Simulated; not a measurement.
Ca3BiN with phosphorus replacing Bi: Gradients around a point defect

Defect: phosphorus replacing Bi, neutral cell, 20 atoms; a supercell of Ca3BiN (antiperovskite type, Pm-3m) built from an entry of the Crystallography Open Database (COD), with the ions relaxed around the defect (PBE).

```
CELL_PARAMETERS angstrom
-4.88840 4.88840 4.88840
4.88840 -4.88840 4.88840
4.88840 4.88840 -4.88840
ATOMIC_POSITIONS crystal
Ca 0.49418 0.24709 0.24709
Ca 0.00000 0.75291 0.24709
Ca 0.00000 0.24709 0.75291
Ca 0.50582 0.75291 0.75291
Ca 0.24709 0.49418 0.24709
Ca 0.75291 0.00000 0.24709
Ca 0.75291 0.50582 0.75291
Ca 0.24709 0.00000 0.75291
Ca 0.24709 0.24709 0.49418
Ca 0.75291 0.75291 0.50582
Ca 0.75291 0.24709 0.00000
Ca 0.24709 0.75291 0.00000
P 0.00000 0.00000 0.00000
Bi 0.50000 0.50000 0.00000
Bi 0.50000 0.00000 0.50000
Bi 0.00000 0.50000 0.50000
N 0.50000 0.50000 0.50000
N 0.00000 0.00000 0.50000
N 0.00000 0.50000 0.00000
N 0.50000 0.00000 0.00000
```

Atoms are numbered from 1 in the order listed; like atoms form one site, named after its first atom.

The defect sits at fractional position (0.0000, 0.0000, 0.0000).

All values are calculated (DFT, PBE, plane waves and PAW, scalar-relativistic, 420 eV cutoff, Γ-centred 3×3×3 k-points, Fermi–Dirac smearing 0.01 eV), not measured.

V_zz is the principal component of the electric field gradient with the largest magnitude, η = (V_xx − V_yy)/V_zz and C_Q = eQV_zz/h.

Moments used: Q(43Ca) = -40.80 mb; Q(14N) = 20.44 mb; Q(209Bi) = -516.0 mb. A dash for C_Q marks nuclei without such a moment.

Task: What gradients do the nuclei at and around the defect feel?

Result: The run is not spin-polarised.

| site | atoms alike | distance (Å) | V_zz (10²¹ V/m²) | η | C_Q (MHz) |
| --- | --- | --- | --- | --- | --- |
| P | 1 | 0.00 | 0.00 | – | – |
| Ca | 12 | 3.42 | -8.92 | 0.05 | 8.80 |
| N | 4 | 4.23 | -0.13 | 0.00 | -0.065 |
| Bi | 3 | 4.89 | 1.38 | 0.00 | -17.3 |

In the pure host the sites of Ca aren't cubic and carry a gradient already, which isn't given here, so their values aren't the defect's effect alone. Those of Bi and N are cubic there, without a gradient.

The impurity has 12 Ca at 3.42 Å.

The defect repeats with the cell of 20 atoms, so it feels its images. N and Bi lie about as near to a second image as to the first, so V_zz and η there (zeros too) aren't those beside a lone defect. The relaxation keeps the site symmetry m-3m of the start, so the impurity can't leave its site; a start off the site could end lower. Spin–orbit coupling is left out, which by the program's warning shifts gradients at and beside heavy atoms such as Bi by some per cent, and by up to a factor of two. With a gap of 0.5 eV on this mesh, small gradients can still move by 0.1 × 10²¹ V/m² or more as the k-mesh gets denser.

Cost: the run behind this (20 atoms in its input) took 98 s on one thread of Arm Neoverse N1. Command: `dft run input.yaml --threads 1 --pin off --max-ram 2560MiB --backend cpu --events-out ev --progress --plain --runs-dir out`. The machine was shared, and the program was a development build.
